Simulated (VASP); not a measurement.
Here is a VASP 6.6.1 calculation.

INCAR

```
PREC = Accurate
ENCUT = 520
EDIFF = 1E-7
ISMEAR = 0
SIGMA = 0.1
LREAL = F
LASPH = T
NELM = 100
ALGO = Fast
ISIF = 2
LWAVE = F
LCHARG = T
GGA = PE
LELF = T
LVHAR = T
NBANDS = 58
```

KPOINTS

```
Automatic mesh
0
Gamma
  4 4 2
```

POSCAR

```
AlPt2
1.0
    5.4468149745      0.0000000000      0.0000000000
    0.0000000000      4.1158112790      0.0000000000
    0.0000000000      0.0000000000      7.9947231555
Al Pt
4 8
Direct
    0.8075283224      0.7500000000      0.8955358771
    0.1924716776      0.2500000000      0.1044641229
    0.3075283224      0.7500000000      0.6044641229
    0.6924716776      0.2500000000      0.3955358771
    0.4585735728      0.7500000000      0.2898516408
    0.5414264272      0.2500000000      0.7101483592
    0.9585735728      0.7500000000      0.2101483592
    0.0414264272      0.2500000000      0.7898516408
    0.3356285666      0.7500000000      0.9322541322
    0.6643714334      0.2500000000      0.0677458678
    0.8356285666      0.7500000000      0.5677458678
    0.1643714334      0.2500000000      0.4322541322
```

Potentials or basis: VASP PAW PBE potentials, release 64 (Al, Pt).

Launch:

```console
$ cat potpaw_PBE.64/Al/POTCAR potpaw_PBE.64/Pt/POTCAR > POTCAR
$ mpirun -np 1 vasp_std > vasp.out
```

(1) Predict the band gap on the k mesh.

(2) Predict the pressure.

## Answers

(1) none (metal or under the smearing width).

(2) -0.3 GPa.

Caveat: the k mesh is coarse (spacing up to 0.39 Å⁻¹), so the values aren't converged.

The PBE single point behind this (12 atoms in its input) needed 3.6 min of wall time on one MPI rank of Intel Xeon Platinum 8488C (Sapphire Rapids). The host was shared, so the time is rough.
